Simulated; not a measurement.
Rh:

```
CELL_PARAMETERS angstrom
0.00000 1.89785 1.89785
1.89785 0.00000 1.89785
1.89785 1.89785 0.00000
ATOMIC_POSITIONS crystal
Rh 0.00000 0.00000 0.00000
```

Base run:

- Program: an electronic-structure code
- Functional: PBE
- Potentials or basis: all-electron LAPW, scalar-relativistic
- Cutoff: 278 eV (chosen from the basis error)
- Basis error allowed: 0.001 eV/atom
- k mesh: 12 × 12 × 12
- Occupations: fermi-dirac, width 0.05 eV
- Spin: no spin polarisation

Its results: pressure 7.2 GPa.

**Question.** The run is repeated on the same cell with these changes: functional from PBE to r2SCAN. What comes out?

**Answer.** Pressure 0.9 GPa.

Time and hardware: of two timed runs behind this, the shorter took 8.4 s of wall time and the longer 11 s, on one thread of Arm Neoverse V1. The hosts were shared, and the program was a development build.
